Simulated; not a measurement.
# CoRe (P-6m2): convergence with k mesh

Aim: find how far k mesh must go before the results for CoRe settle, at r2SCAN. This setting moves, with any that are tied to it; all else stays.

All numbers are computed with an electronic-structure code; they aren't measurements. Logs are shortened: lines on timing, memory, paths and dates and some standing lists are left out, and cuts for length are marked.

**1. The structure**

The structure is hexagonal, space group P-6m2 (No. 187). Conventional cell: a = 2.683 Å, b = 2.683 Å, c = 4.152 Å, α = 90.00°, β = 90.00°, γ = 120.00°. Re (site symmetry -6m2) has 6 Co at 2.59 Å and 6 Re at 2.68 Å as nearest neighbours. Co (site symmetry -6m2) has 6 Re at 2.59 Å and 6 Co at 2.68 Å as nearest neighbours.

The cell comes from a database or a generator and needn't be the stable form of this composition.

**2. With k mesh 4 × 4 × 2**

input.yaml reads:

```yaml
crystal:
  lattice:
    - [2.6833439384, 0.0, 0.0]
    - [-1.3416719692, 2.3238440178, 0.0]
    - [0.0, 0.0, 4.151993]
  atoms:
    - { symbol: Re, position: [0.3333333333, 0.6666666667, 0.5], spin: 1.0 }
    - { symbol: Co, position: [0.0, 0.0, 0.0], spin: 2.0 }
hamiltonian:
  xc: r2scan
  pseudopotentials: { kind: paw }
magnetization:
  spin_polarized: true
kpoints:
  mp_grid: { grid: [4, 4, 2] }
scf:
  occupations: { method: methfessel_paxton, width: 0.1 }
output:
  forces: true
  stress: true
  eigenvalues: true
```

Potentials or basis: built-in PAW.

Run with:

```console
dft run input.yaml --threads 2 --pin off --max-ram 5632MiB --backend cpu --events-out ev --progress --plain --runs-dir out
```

Run time: 30 s. Hardware: 2 threads of Arm Neoverse N1, shared host; peak memory 0.38 GiB.

Results:

| Item | Value |
| --- | --- |
| Free energy | -16012.1530 eV |
| Pressure | -6.5 GPa |
| Largest force | 0.042 eV/Å |
| Band gap on the k mesh | none (metal or under the smearing width) |
| Net moment | 1.13 μB per cell |
| Absolute moment | 1.59 μB per cell |
| Site moments | Re -0.03; Co +1.29 μB |

**3. With k mesh 4 × 4 × 3**

Edit input.yaml of step 2 so:

```diff
@@ -14,3 +14,3 @@
 kpoints:
-  mp_grid: { grid: [4, 4, 2] }
+  mp_grid: { grid: [4, 4, 3] }
 scf:
```

Potentials or basis: built-in PAW.

Run with:

```console
dft run input.yaml --threads 2 --pin off --max-ram 5632MiB --backend cpu --events-out ev --progress --plain --runs-dir out
```

Run time: 7 s. Hardware: 2 threads of Arm Neoverse N1, shared host; peak memory 0.35 GiB.

Results:

```
Free energy            : -16012.0956 eV
Pressure               : -4.5 GPa
Band gap on the k mesh : none (metal or under the smearing width)
Net moment             : 1.46 μB per cell
Absolute moment        : 1.72 μB per cell
Site moments           : Re +0.09; Co +1.46 μB
```

**4. With k mesh 5 × 5 × 3**

Edit input.yaml of step 3 so:

```diff
@@ -14,3 +14,3 @@
 kpoints:
-  mp_grid: { grid: [4, 4, 3] }
+  mp_grid: { grid: [5, 5, 3] }
 scf:
```

Run with:

```console
dft run input.yaml --threads 2 --pin off --max-ram 5632MiB --backend cpu --events-out ev --progress --plain --runs-dir out
```

Run time: 12 s. Hardware: 2 threads of Arm Neoverse N1, shared host; peak memory 0.36 GiB.

Results:

```yaml
Free_energy: -16011.9054 eV
Pressure: -4.1 GPa
Band_gap_on_the_k_mesh: none (metal or under the smearing width)
Net_moment: 1.38 μB per cell
Absolute_moment: 1.61 μB per cell
Site_moments: Re +0.02; Co +1.45 μB
```

**5. With k mesh 7 × 7 × 4**

Edit input.yaml of step 4 so:

```diff
@@ -14,3 +14,3 @@
 kpoints:
-  mp_grid: { grid: [5, 5, 3] }
+  mp_grid: { grid: [7, 7, 4] }
 scf:
```

Run with:

```console
dft run input.yaml --threads 2 --pin off --max-ram 5632MiB --backend cpu --events-out ev --progress --plain --runs-dir out
```

It took 14 s on 2 threads of Arm Neoverse N1, shared host; peak memory 0.38 GiB.

What came out:

| Item | Value |
| --- | --- |
| Free energy | -16012.0005 eV |
| Pressure | -4.5 GPa |
| Band gap on the k mesh | none (metal or under the smearing width) |
| Net moment | 1.39 μB per cell |
| Absolute moment | 1.70 μB per cell |
| Site moments | Re +0.03; Co +1.46 μB |

**6. With k mesh 8 × 8 × 5**

Edit input.yaml of step 5 so:

```diff
@@ -14,3 +14,3 @@
 kpoints:
-  mp_grid: { grid: [7, 7, 4] }
+  mp_grid: { grid: [8, 8, 5] }
 scf:
```

Potentials or basis: built-in PAW.

Run with:

```console
dft run input.yaml --threads 2 --pin off --max-ram 5632MiB --backend cpu --events-out ev --progress --plain --runs-dir out
```

Wall time 17 s (2 threads of Arm Neoverse N1, shared host); peak memory 0.38 GiB.

It converged, with:

* Free energy: -16011.9894 eV
* Pressure: -4.7 GPa
* Band gap on the k mesh: none (metal or under the smearing width)
* Net moment: 1.19 μB per cell
* Absolute moment: 1.56 μB per cell
* Site moments: Re -0.03; Co +1.34 μB

**7. With k mesh 10 × 10 × 6**

Edit input.yaml of step 6 so:

```diff
@@ -14,3 +14,3 @@
 kpoints:
-  mp_grid: { grid: [8, 8, 5] }
+  mp_grid: { grid: [10, 10, 6] }
 scf:
```

Run with:

```console
dft run input.yaml --threads 2 --pin off --max-ram 5632MiB --backend cpu --events-out ev --progress --plain --runs-dir out
```

Run time: 27 s. Hardware: 2 threads of Arm Neoverse N1, shared host; peak memory 0.43 GiB.

Results (log left out):

```yaml
Free_energy: -16011.9702 eV
Pressure: -4.2 GPa
Band_gap_on_the_k_mesh: none (metal or under the smearing width)
Net_moment: 1.30 μB per cell
Absolute_moment: 1.63 μB per cell
Site_moments: Re -0.00; Co +1.40 μB
```

**8. With k mesh 13 × 13 × 7**

Edit input.yaml of step 7 so:

```diff
@@ -14,3 +14,3 @@
 kpoints:
-  mp_grid: { grid: [10, 10, 6] }
+  mp_grid: { grid: [13, 13, 7] }
 scf:
```

Run with:

```console
dft run input.yaml --threads 2 --pin off --max-ram 5632MiB --backend cpu --events-out ev --progress --plain --runs-dir out
```

It took 41 s on 2 threads of Arm Neoverse N1, shared host; peak memory 0.47 GiB.

It converged, with:

| Quantity | Value |
| --- | --- |
| Free energy | -16011.9733 eV |
| Pressure | -4.7 GPa |
| Band gap on the k mesh | none (metal or under the smearing width) |
| Net moment | 1.18 μB per cell |
| Absolute moment | 1.59 μB per cell |
| Site moments | Re -0.05; Co +1.35 μB |

**9. With k mesh 16 × 16 × 9**

Edit input.yaml of step 8 so:

```diff
@@ -14,3 +14,3 @@
 kpoints:
-  mp_grid: { grid: [13, 13, 7] }
+  mp_grid: { grid: [16, 16, 9] }
 scf:
```

Potentials or basis: built-in PAW.

Run with:

```console
dft run input.yaml --threads 2 --pin off --max-ram 5632MiB --backend cpu --events-out ev --progress --plain --runs-dir out
```

Wall time 72 s (2 threads of Arm Neoverse N1, shared host); peak memory 0.55 GiB.

The run converged. Its results:

```yaml
Free_energy: -16011.9745 eV
Pressure: -4.9 GPa
Band_gap_on_the_k_mesh: none (metal or under the smearing width)
Net_moment: 1.14 μB per cell
Absolute_moment: 1.55 μB per cell
Site_moments: Re -0.05; Co +1.31 μB
```

**10. With k mesh 19 × 19 × 11**

Edit input.yaml of step 9 so:

```diff
@@ -14,3 +14,3 @@
 kpoints:
-  mp_grid: { grid: [16, 16, 9] }
+  mp_grid: { grid: [19, 19, 11] }
 scf:
```

Potentials or basis: built-in PAW.

Run with:

```console
dft run input.yaml --threads 2 --pin off --max-ram 5632MiB --backend cpu --events-out ev --progress --plain --runs-dir out
```

The log of the run:

```text
Warning: RAYON_NUM_THREADS=2 ignored (pool sized by the plan → 2); use --threads N
Engine: dft, aarch64-unknown-linux-gnu
Pseudopotentials: kind: paw
Pseudopotential: Re, paw, valence charge 15, recommended cutoff 500 eV (meta_gga), Re.paw
Pseudopotential: Co, paw, valence charge 17, recommended cutoff 500 eV (meta_gga), Co.paw
Functional definition: r2SCAN
  parameter k0 = 0.174
  parameter k1 = 0.065
  parameter a1 = 4.9479
  exchange = r2scan_x(k0 = k0, k1 = k1, a1 = a1)
  correlation = r2scan_c
Crystal: 2 atoms, lattice volume = 25.890 Å³
Basis set: ecut = 500 eV, 627 PW (Γ), exchange–correlation on 80×80×128 points (64 copies of the dense FFT grid, shifted against one another)
Bands: 22, of which v1, the nominal top of the filled ones, is band 16 counted from 1 (15 counted from 0)
Symmetry: 12 space group operations
Space group: P-6m2 (ITA 187), of the structure as read, at distance tolerance 3.0e-5 Å
Magnetic group: BNS 187.209 (UNI 1439), of the structure as read, at distance tolerance 3.0e-5 Å
k-points: 240 of 3971 (time reversal used)
Non-local potential: Re, projectors of the file, l = 0: 3, l = 1: 2, l = 2: 2, l = 3: 1
Non-local potential: Co, projectors of the file, l = 0: 3, l = 1: 2, l = 2: 3, l = 3: 1
PAW form: soft (Blöchl's): semilocal exchange-correlation on the pseudo side does not see the compensation charge
PAW frozen core: Re, regenerated for the run's functional (the file was generated under x = pbe(κ = 0.804, μ = 0.2195149727645171), c = pbe(β = 0.06672455060314922))
PAW frozen core: Co, regenerated for the run's functional (the file was generated under x = pbe(κ = 0.804, μ = 0.2195149727645171), c = pbe(β = 0.06672455060314922))
PAW one-centre angular grid: Re, 590 points (default); XC on 160 Gauss nodes
PAW one-centre angular grid: Co, 590 points (default); XC on 160 Gauss nodes
Initial density: superposition of atomic densities (chi_scale 0.1, normalization cell)
Starting moments: Σ|m| = 3 μB on 2 of 2 sites
Initial wavefunctions: pseudopotential atomic-orbital guess
Functional: x = r2scan, c = r2scan; τ floored in thin density (d = 2e-4 eV/Å³)
[... 19 lines left out ...]
SCF iter  15: F=—  HF=-16011.977891 eV  |F-HF|=—  |Δ(HF+E_count)|=   9.66e-5  S|Δr|=    0.00e0  Δρ=1.82e-4 (↑1.10e-4 ↓1.82e-4)  dr2=2.82e-6  dr2_τ=4.44e-8  dr2_m=4.71e-6  M=1.132 μB ∫|m|=1.552 μB  β_m=1.20  ethr=1.05e-7  ⟨swp⟩=2.0  Hψ=16613  notcnv=0  defer=610  κ⁻¹=1.1e-5(r=4)
SCF iter  16: F=—  HF=-16011.977916 eV  |F-HF|=—  |Δ(HF+E_count)|=   2.46e-5  S|Δr|=    0.00e0  Δρ=1.20e-4 (↑7.94e-5 ↓1.20e-4)  dr2=9.12e-7  dr2_τ=1.22e-8  dr2_m=2.29e-6  M=1.130 μB ∫|m|=1.549 μB  β_m=1.20  ethr=8.82e-9  ⟨swp⟩=2.0  Hψ=17468  notcnv=0  defer=610  κ⁻¹=6.7e-6(r=5)
SCF iter  17: F=—  HF=-16011.977926 eV  |F-HF|=—  |Δ(HF+E_count)|=   1.00e-5  S|Δr|=    0.00e0  Δρ=1.03e-4 (↑6.42e-5 ↓1.03e-4)  dr2=7.66e-7  dr2_τ=9.28e-9  dr2_m=1.60e-6  M=1.129 μB ∫|m|=1.547 μB  β_m=1.20  ethr=2.85e-9  ⟨swp⟩=2.0  Hψ=16726  notcnv=0  defer=610  κ⁻¹=1.4e-6(r=6)
SCF iter  18: F=—  HF=-16011.977942 eV  |F-HF|=—  |Δ(HF+E_count)|=   1.56e-5  S|Δr|=    0.00e0  Δρ=4.02e-5 (↑2.13e-5 ↓4.02e-5)  dr2=1.60e-7  dr2_τ=1.91e-9  dr2_m=2.08e-7  M=1.126 μB ∫|m|=1.543 μB  β_m=1.20  ethr=2.40e-9  ⟨swp⟩=2.9  Hψ=18988  notcnv=0  defer=610  κ⁻¹=2.9e-7(r=7)
SCF iter  19: F=—  HF=-16011.977944 eV  |F-HF|=—  |Δ(HF+E_count)|=   2.15e-6  S|Δr|=    0.00e0  Δρ=2.49e-5 (↑1.09e-5 ↓2.49e-5)  dr2=7.69e-8  dr2_τ=7.86e-10  dr2_m=6.93e-8  M=1.125 μB ∫|m|=1.541 μB  β_m=1.20  ethr=3.13e-10  ⟨swp⟩=9.3  Hψ=48894  notcnv=0  κ⁻¹=2.9e-7(r=8)
SCF iter  20: F=—  HF=-16011.977944 eV  |F-HF|=—  |Δ(HF+E_count)|=   6.55e-7  S|Δr|=    0.00e0  Δρ=9.75e-6 (↑2.88e-6 ↓9.75e-6)  dr2=1.81e-8  dr2_τ=1.75e-10  dr2_m=8.23e-9  M=1.124 μB ∫|m|=1.541 μB  β_m=1.20  ethr=2.40e-10  ⟨swp⟩=5.3  Hψ=43939  notcnv=0  κ⁻¹=2.0e-7(r=8)
SCF iter  21: F=-16011.977945 eV  HF=-16011.977945 eV  |F-HF|=3.62e-9  |Δ(HF+E_count)|=   7.76e-8  S|Δr|=    0.00e0  Δρ=3.39e-6 (↑9.01e-7 ↓3.39e-6)  dr2=3.29e-9  dr2_τ=2.50e-11  dr2_m=6.58e-10  M=1.124 μB ∫|m|=1.540 μB  ethr=5.64e-11  ⟨swp⟩=4.4  Hψ=33798  notcnv=0
SCF 1 converged in 21 iterations: F = -16011.977945 eV  dr2 = 3.29e-9
this state was not tested for a lower state beside it, because cold or Methfessel-Paxton smearing, or corrected tetrahedra, fill the levels in a way that the test cannot read (fill_not_monotonic; see scf.lower_state_search)
SCF converged after 21 iterations
Magnetization: 1.1243 μB (16.5621 up, 15.4379 down)
Absolute magnetization: 1.5419 μB (∫|ρ↑−ρ↓|, with the PAW one-centre terms)
Spin contamination: 0.1234 ħ² per cell (⟨S²⟩ above its minimum at these occupations)
Per-site moments (μB) at R_I (Å): [(-0.06429712199600016, 1.068516182890386), (1.307630634410976, 1.068516182890386)]
Free energy (F): -16011.977945 eV
Harris-Foulkes:  -16011.977945 eV  (|F-HF|=3.62e-9)
Internal energy: -16011.978359 eV  (E = F + TS)
E sigma→0 (E₀):  -16011.978048 eV
Entropy (-TS):   0.000414 eV (0.207 meV/atom)
Fermi energy:    21.413180 eV
Step filling:    the computed levels leave a gap of 0.0042 eV = 0.0 smearing widths at the electron count; against every level under it full and every level over it empty, smearing changes F+E_penalty+E_count by +0.170 meV and its σ→0 estimate by +0.066 meV
--- Per-component energies (eV) ---
  E_band       = -348.180243
  E_kinetic    = 995.702875
  E_local      = -3768.148669  (includes V_loc(G=0)·N_el)
  E_nonlocal   = 505.069594
  E_hartree    = 1552.821780
  E_xc         = -544.474363
  E_vxc        = -570.507547  (∫ρ·V_xc dr)
  E_paw        = -10212.285204  (= ΣΔE_a)
  E_vpaw       = -648.429713  (= ΣTr[D̂ρ^β])
  E_aug_tail   = -0.000003  (compensation charges beyond the density's cutoff)
  E_vtau       = 32.492871  (kinetic-family band-sum trace: ∫τ·v_τ [+ j·A + Jᵃ·Aᵃ] dr)
  E_ewald      = -4539.898292
  E_core_change = -0.766077  (= ΣΔE_core)
  E_smearing   = 0.000414  (= −TS)
  E_closure    = 0.000000  (closes the sum)
  Σ components = -16011.977945   (vs F -16011.977945, Δ=0.00e0)
--- Forces (eV/Å), atoms counted from 1 ---
  atom   1  Re    -0.00000000     0.00000000     0.00000000
  atom   2  Co     0.00000000    -0.00000000     0.00000000
  max |Σ_I F_I| component: 4.63e-17 eV/Å
--- Stress (GPa, compression-positive) ---
       -7.306963       0.000000      -0.000000
        0.000000      -7.306963       0.000000
       -0.000000       0.000000      -0.474080
  P = ⅓ Tr σ = -5.0293 GPa (-50.293 kbar)
--- Band table (eV; the first three rows and the last of 480) ---
  k-point 0 ↑: bands = ["-78.2770", "-60.6032", "-40.0998", "-40.0228", "-40.0228", "-21.9384", "-21.2109", "-21.2109", "11.3706", "15.0875", "18.6768", "18.6768", "18.8776", "19.3804", "19.3804", "19.9690", "19.9690", "21.9211", "23.8780", "23.8780", "30.9538", "36.4129"]
  k-point 1 ↑: bands = ["-78.2770", "-60.6032", "-40.0995", "-40.0228", "-40.0228", "-21.9402", "-21.2109", "-21.2109", "11.4602", "15.1040", "18.6518", "18.6518", "18.8339", "19.3167", "19.3167", "20.0687", "20.0687", "21.6182", "23.8769", "23.8769", "31.3337", "36.3767"]
  k-point 2 ↑: bands = ["-78.2770", "-60.6033", "-40.0987", "-40.0228", "-40.0228", "-21.9447", "-21.2110", "-21.2110", "11.7188", "15.1421", "18.5973", "18.5973", "18.7114", "19.1818", "19.1818", "20.2916", "20.2916", "20.8753", "23.8699", "23.8699", "32.2911", "36.2967"]
  k-point 239 ↓: bands = ["-76.2064", "-60.5076", "-38.1776", "-38.0150", "-38.0019", "-22.1773", "-22.0486", "-21.8184", "16.7486", "17.4706", "17.8987", "18.2012", "18.7929", "19.6811", "20.8649", "21.3639", "22.6905", "23.7371", "26.6576", "30.3334", "30.5439", "31.1821"]
```

It took 1.9 min on 2 threads of Arm Neoverse N1, shared host; peak memory 0.65 GiB.

Results:

- Free energy: -16011.9779 eV
- Pressure: -5.0 GPa
- Band gap on the k mesh: none (metal or under the smearing width)
- Net moment: 1.12 μB per cell
- Absolute moment: 1.54 μB per cell
- Site moments: Re -0.06; Co +1.31 μB

**11. Summary**

```tsv
k mesh	energy less the tightest run, at zero smearing (meV/atom)	pressure (GPa)	largest force (eV/Å)	absolute moment (μB)	SCF cycles	CPU time (s)	peak memory (GiB)
4 × 4 × 2	-87.75	-6.49	0.042	1.59	35	57	0.38
4 × 4 × 3	-58.63	-4.47	0.000	1.72	17	13	0.35
5 × 5 × 3	36.96	-4.13	0.000	1.61	27	22	0.36
7 × 7 × 4	-11.39	-4.46	0.000	1.70	19	27	0.38
8 × 8 × 5	-5.43	-4.72	0.000	1.56	18	32	0.38
10 × 10 × 6	3.78	-4.25	0.000	1.63	19	53	0.43
13 × 13 × 7	2.55	-4.69	0.000	1.59	20	80	0.47
16 × 16 × 9	1.91	-4.94	0.000	1.55	21	140	0.55
19 × 19 × 11	0.00	-5.03	0.000	1.54	21	220	0.65
```

Against the tightest run, the pressure stays within 0.1 GPa from 16 × 16 × 9 on; the largest force stays within 0.005 eV/Å from 4 × 4 × 3 on; the absolute moment stays within 0.02 μB from 16 × 16 × 9 on. Not settled before the last step: the energy (to 1 meV/atom). Meshes of other sizes hit other points, so gaps and Fermi surfaces needn't settle smoothly. The tightest run that finished is the yardstick and may itself not be fully converged.

Caveats: the magnetic or orbital state may not be the lowest; the PAW data sets come from PBE, with cores solved anew for the run's functional, which leaves a small shift of forces and pressure.
